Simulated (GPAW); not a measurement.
# TiPd (Pm-3m) in GPAW: convergence with plane-wave cutoff (eV)

Aim: find how far plane-wave cutoff (eV) must go before the results for TiPd settle, at PBE. This setting moves, with any that are tied to it; all else stays.

All numbers are computed with GPAW 26.7.0; they aren't measurements. Logs are shortened: lines on timing, memory, paths and dates and some standing lists are left out, and cuts for length are marked. The log counts tension as positive stress, the text compression.

## 1. The structure

Symmetry: Pm-3m, No. 221, cubic system. The conventional cell has a = 3.180 Å, b = 3.180 Å, c = 3.180 Å, α = 90.00°, β = 90.00°, γ = 90.00°. Around Pd (site symmetry m-3m) lie 8 Ti at 2.75 Å. Ti (site symmetry m-3m) is surrounded by 8 Pd at 2.75 Å.

## 2. With plane-wave cutoff (eV) 200

The input, run.py:

```python
from ase.dft.bandgap import bandgap
from ase.io import read, write
from ase.units import GPa
from gpaw import GPAW, PW

atoms = read('TiPd.xyz')

calc = GPAW(mode=PW(200),
            xc='PBE',
            kpts={'size': (8, 8, 8), 'gamma': True},
            occupations={'name': 'fermi-dirac', 'width': 0.05},
            nbands=27,
            convergence={'density': 1e-05, 'energy': 1e-05},
            maxiter=100,
            txt='gpaw.txt')
atoms.calc = calc
energy = atoms.get_potential_energy()
forces = atoms.get_forces()
stress = atoms.get_stress()
calc.write('gs.gpw')
write('result.traj', atoms)
print(f'Energy: {energy:.6f} eV')
print('Forces (eV/A):')
print(forces.round(4))
print('Stress (GPa):', (stress / GPa).round(3))
print('Fermi level:', round(calc.get_fermi_level(), 4), 'eV')
print(f'Gap: {bandgap(calc)[0]:.4f} eV, direct: {bandgap(calc, direct=True)[0]:.4f} eV')
```

The input, TiPd.xyz:

```xyz
2
Lattice="3.1800000000 0.0000000000 0.0000000000 0.0000000000 3.1800000000 0.0000000000 0.0000000000 0.0000000000 3.1800000000" Properties=species:S:1:pos:R:3 pbc="T T T"
Pd     0.0000000000      0.0000000000      0.0000000000
Ti     1.5900000000      1.5900000000      1.5900000000
```

Potentials or basis: GPAW PAW data sets (gpaw-data 1.2.1), pw.

Command:

```console
$ OMP_NUM_THREADS=1 python run.py
```

gpaw.txt:

```text
__  _  _
 | _ |_)|_||  |
 |__||  | ||/\| - 26.7.0

Input parameters:
  mode=PW(ecut=200.0),
  convergence={'density': 1e-05, 'energy': 1e-05},
  kpts=MonkhorstPack(size=(8, 8, 8), gamma=True),
  maxiter=100,
  nbands=27,
  occupations=Occupations(name='fermi-dirac', width=0.05),
  xc=XC(name='PBE')

Diagonalizing LCAO Hamiltonian
Converting LCAO to pw mode
   .-------.
  /|       |
 * |       |
 | |  Ti   |
 | .-------.
 |/       /
 Pd------*

Atoms  # Å, Bohr magnetons
|   | symbol |        x |        y |        z |    initial magnetic moments |
|---|--------|----------|----------|----------|-----------------------------|
| 0 |     Pd | 0.000000 | 0.000000 | 0.000000 | ( 0.0000,  0.0000,  0.0000) |
| 1 |     Ti | 1.590000 | 1.590000 | 1.590000 | ( 0.0000,  0.0000,  0.0000) |

Unit cell  # Å
| periodic |        x |        y |        z |  lengths |    angles |
|----------|----------|----------|----------|----------|-----------|
|      yes | 3.180000 | 0.000000 | 0.000000 | 3.180000 | 90.000000 |
|      yes | 0.000000 | 3.180000 | 0.000000 | 3.180000 | 90.000000 |
|      yes | 0.000000 | 0.000000 | 3.180000 | 3.180000 | 90.000000 |

Number of symmetries: 48
Symmetry operations  # r_c * U_cc + t_c -> r_c
|    | kind |            matrix            |
|----|------|------------------------------|
|  0 |  E   |  1, 0, 0,  0, 1, 0,  0, 0, 1 |
|  1 |  σ   |  1, 0, 0,  0, 1, 0,  0, 0,-1 |
|  2 |  σ   |  1, 0, 0,  0, 0, 1,  0, 1, 0 |
|  3 |  C4  |  1, 0, 0,  0, 0, 1,  0,-1, 0 |
|  4 |  C4  |  1, 0, 0,  0, 0,-1,  0, 1, 0 |
|  5 |  σ   |  1, 0, 0,  0, 0,-1,  0,-1, 0 |
|  6 |  σ   |  1, 0, 0,  0,-1, 0,  0, 0, 1 |
|  7 |  C2  |  1, 0, 0,  0,-1, 0,  0, 0,-1 |
|  8 |  σ   |  0, 1, 0,  1, 0, 0,  0, 0, 1 |
|  9 |  C2  |  0, 1, 0,  1, 0, 0,  0, 0,-1 |
| 10 |  C3  |  0, 1, 0,  0, 0, 1,  1, 0, 0 |
| 11 |  S6  |  0, 1, 0,  0, 0, 1, -1, 0, 0 |
| 12 |  S6  |  0, 1, 0,  0, 0,-1,  1, 0, 0 |
| 13 |  C3  |  0, 1, 0,  0, 0,-1, -1, 0, 0 |
| 14 |  C4  |  0, 1, 0, -1, 0, 0,  0, 0, 1 |
| 15 |  S4  |  0, 1, 0, -1, 0, 0,  0, 0,-1 |
| 16 |  C3  |  0, 0, 1,  1, 0, 0,  0, 1, 0 |
| 17 |  S6  |  0, 0, 1,  1, 0, 0,  0,-1, 0 |
| 18 |  σ   |  0, 0, 1,  0, 1, 0,  1, 0, 0 |
| 19 |  C4  |  0, 0, 1,  0, 1, 0, -1, 0, 0 |
| 20 |  C2  |  0, 0, 1,  0,-1, 0,  1, 0, 0 |
[... 134 lines left out ...]
  Pratt-step length: 0.05
  Maximum mixing coefficient: 0.75
  Old densities: 10
  SVD Regularization: 0.005
  Good broyden scale: 1.0
  Trust region scale: 1.0
  Backstep threshold: 4.0
  History deletion threshold: 6.0
  Fourier metric: weight=20.0, sigma=0.015

occupation numbers:
  Fermi-Dirac:
    width: 0.0500  # eV

poisson solver:
  ecut: 1600.0  # eV

xc functional:
[... 9 lines left out ...]
|iter     | |      energy | eigst |  dens |
|---------|-|-------------|-------|-------|
|iter:   1| |  -15.097451 | -0.46 |       |
|iter:   2| |  -11.645379 | -2.08 | -0.66 |
|iter:   3| |  -10.787908 | -2.58 | -1.01 |
|iter:   4| |  -10.175204 | -2.23 | -1.16 |
|iter:   5| |  -10.105983 | -3.16 | -1.61 |
|iter:   6| |  -10.078085 | -4.04 | -1.87 |
|iter:   7| |  -10.073702 | -3.92 | -2.15 |
|iter:   8| |  -10.069650 | -4.92 | -2.31 |
|iter:   9| |  -10.069278 | -5.68 | -2.78 |
|iter:  10| |  -10.069290 | -7.42c| -3.48 |
|iter:  11| |  -10.069305c| -7.97c| -3.87 |
|iter:  12| |  -10.069304c| -8.76c| -5.05c|

Converged in 12 steps
Energy contributions relative to reference atoms: (reference = -160451.505000)

Energy contributions:
  Kinetic:         -16.538705
  Coulomb:           8.216332
  Zero:              1.869154
  External:          0.000000
  Xc:               -3.602039
  Entropy:          -0.028093
  Spinorbit:         0.000000
  ----------------------------
  Free energy:     -10.083351
  Extrapolated:    -10.069304

dipole moment: (-9.528832, -9.528832, -9.528832)  # |e|*Ang

Fermi level: 9.645
Eigenvalues  # (at kpt = [0.000, 0.000, 0.000])
| band index |      eig [eV] | occ [0-2] |
|------------|---------------|-----------|
|          0 |       -48.142 |     2.000 |
|        ... |               |           |
|          5 |       -24.269 |     2.000 |
|          6 |       -24.269 |     2.000 |
|          7 |         2.332 |     2.000 |
|          8 |         4.566 |     2.000 |
|          9 |         4.566 |     2.000 |
|         10 |         6.731 |     2.000 |
[... 8 lines left out ...]
|         19 |        17.670 |     0.000 |
|         20 |        17.670 |     0.000 |
|        ... |               |           |
|         26 |        27.461 |     0.000 |

No gap
No difference between direct/indirect transitions

Forces  # eV/Ang
|        x |        y |        z |
|----------|----------|----------|
|  0.00000 |  0.00000 |  0.00000 |  # Pd   0
| -0.00000 | -0.00000 | -0.00000 |  # Ti   1

Stress tensor  # eV/Ang^3
|        x |        y |        z |
|----------|----------|----------|
| 0.135096 | 0.000000 | 0.000000 |
| 0.000000 | 0.135096 | 0.000000 |
| 0.000000 | 0.000000 | 0.135096 |

# Writing to gs.gpw (mode='')
```

stdout:

```text
Energy: -10.069304 eV
Forces (eV/A):
[[ 0.  0.  0.]
 [-0. -0. -0.]]
Stress (GPa): [21.645 21.645 21.645  0.     0.     0.   ]
Fermi level: 9.6446 eV
Gap: 0.0000 eV, direct: 0.0000 eV
```

Run time: 10 s. Hardware: 1 thread of Arm Neoverse V1, shared host; peak memory 0.13 GiB.

What came out:

```
Free energy            : -10.0834 eV
Pressure               : -21.6 GPa
Band gap on the k mesh : none (metal or under the smearing width)
```

## 3. With plane-wave cutoff (eV) 250

Edit run.py of step 2 so:

```diff
@@ -7,3 +7,3 @@
 
-calc = GPAW(mode=PW(200),
+calc = GPAW(mode=PW(250),
             xc='PBE',
```

TiPd.xyz is that of step 2.

Potentials or basis: GPAW PAW data sets (gpaw-data 1.2.1), pw.

Command:

```console
$ OMP_NUM_THREADS=1 python run.py
```

It took 11 s on 1 thread of Arm Neoverse V1, shared host; peak memory 0.13 GiB.

Results:

| Quantity | Value |
| --- | --- |
| Free energy | -10.6394 eV |
| Pressure | -4.5 GPa |
| Band gap on the k mesh | none (metal or under the smearing width) |

## 4. With plane-wave cutoff (eV) 300

Edit run.py of step 3 so:

```diff
@@ -7,3 +7,3 @@
 
-calc = GPAW(mode=PW(250),
+calc = GPAW(mode=PW(300),
             xc='PBE',
```

TiPd.xyz is that of step 3.

Command:

```console
$ OMP_NUM_THREADS=1 python run.py
```

It took 12 s on 1 thread of Arm Neoverse V1, shared host; peak memory 0.13 GiB.

What came out:

```yaml
Free_energy: -10.9425 eV
Pressure: -6.4 GPa
Band_gap_on_the_k_mesh: none (metal or under the smearing width)
```

## 5. With plane-wave cutoff (eV) 350

Edit run.py of step 4 so:

```diff
@@ -7,3 +7,3 @@
 
-calc = GPAW(mode=PW(300),
+calc = GPAW(mode=PW(350),
             xc='PBE',
```

TiPd.xyz is that of step 4.

Command:

```console
$ OMP_NUM_THREADS=1 python run.py
```

Run time: 12 s. Hardware: 1 thread of Arm Neoverse V1, shared host; peak memory 0.14 GiB.

What came out:

```
Free energy            : -11.2300 eV
Pressure               : -5.1 GPa
Band gap on the k mesh : none (metal or under the smearing width)
```

## 6. With plane-wave cutoff (eV) 400

Edit run.py of step 5 so:

```diff
@@ -7,3 +7,3 @@
 
-calc = GPAW(mode=PW(350),
+calc = GPAW(mode=PW(400),
             xc='PBE',
```

TiPd.xyz is that of step 5.

Potentials or basis: GPAW PAW data sets (gpaw-data 1.2.1), pw.

Command:

```console
$ OMP_NUM_THREADS=1 python run.py
```

It took 14 s on 1 thread of Arm Neoverse V1, shared host; peak memory 0.14 GiB.

Results:

```yaml
Free_energy: -11.3884 eV
Pressure: -2.4 GPa
Band_gap_on_the_k_mesh: none (metal or under the smearing width)
```

## 7. With plane-wave cutoff (eV) 500

Edit run.py of step 6 so:

```diff
@@ -7,3 +7,3 @@
 
-calc = GPAW(mode=PW(400),
+calc = GPAW(mode=PW(500),
             xc='PBE',
```

TiPd.xyz is that of step 6.

Command:

```console
$ OMP_NUM_THREADS=1 python run.py
```

Run time: 25 s. Hardware: 1 thread of Arm Neoverse V1, shared host; peak memory 0.15 GiB.

The run converged. Its results:

* Free energy: -11.4573 eV
* Pressure: -0.4 GPa
* Band gap on the k mesh: none (metal or under the smearing width)

## 8. With plane-wave cutoff (eV) 600

Edit run.py of step 7 so:

```diff
@@ -7,3 +7,3 @@
 
-calc = GPAW(mode=PW(500),
+calc = GPAW(mode=PW(600),
             xc='PBE',
```

TiPd.xyz is that of step 7.

Command:

```console
$ OMP_NUM_THREADS=1 python run.py
```

It took 26 s on 1 thread of Arm Neoverse V1, shared host; peak memory 0.16 GiB.

It converged, with:

- Free energy: -11.4813 eV
- Pressure: -0.6 GPa
- Band gap on the k mesh: none (metal or under the smearing width)

## 9. With plane-wave cutoff (eV) 800

Edit run.py of step 8 so:

```diff
@@ -7,3 +7,3 @@
 
-calc = GPAW(mode=PW(600),
+calc = GPAW(mode=PW(800),
             xc='PBE',
```

TiPd.xyz is that of step 8.

Potentials or basis: GPAW PAW data sets (gpaw-data 1.2.1), pw.

Command:

```console
$ OMP_NUM_THREADS=1 python run.py
```

Run time: 38 s. Hardware: 1 thread of Arm Neoverse V1, shared host; peak memory 0.18 GiB.

It converged, with:

| Item | Value |
| --- | --- |
| Free energy | -11.5177 eV |
| Pressure | -0.3 GPa |
| Band gap on the k mesh | none (metal or under the smearing width) |

## 10. With plane-wave cutoff (eV) 1000

Edit run.py of step 9 so:

```diff
@@ -7,3 +7,3 @@
 
-calc = GPAW(mode=PW(800),
+calc = GPAW(mode=PW(1000),
             xc='PBE',
```

TiPd.xyz is that of step 9.

Command:

```console
$ OMP_NUM_THREADS=1 python run.py
```

Run time: 49 s. Hardware: 1 thread of Arm Neoverse V1, shared host; peak memory 0.2 GiB.

Results (log left out):

```yaml
Free_energy: -11.5239 eV
Pressure: -0.1 GPa
Band_gap_on_the_k_mesh: none (metal or under the smearing width)
```

## 11. Summary

```csv
plane-wave cutoff (eV),"energy less the tightest run, at zero smearing (meV/atom)",pressure (GPa),SCF cycles,CPU time (s),peak memory (GiB)
200,719.98,-21.64,12,10,0.13
250,442.09,-4.46,13,11,0.13
300,290.65,-6.41,13,12,0.13
350,146.86,-5.13,12,12,0.14
400,67.74,-2.38,12,14,0.14
500,33.32,-0.44,12,25,0.15
600,21.31,-0.58,12,26,0.16
800,3.08,-0.27,12,38,0.18
1000,0.00,-0.09,12,49,0.2
```

Not settled before the last step: the energy (to 1 meV/atom), the pressure (to 0.1 GPa). The tightest run that finished is the yardstick and may itself not be fully converged.
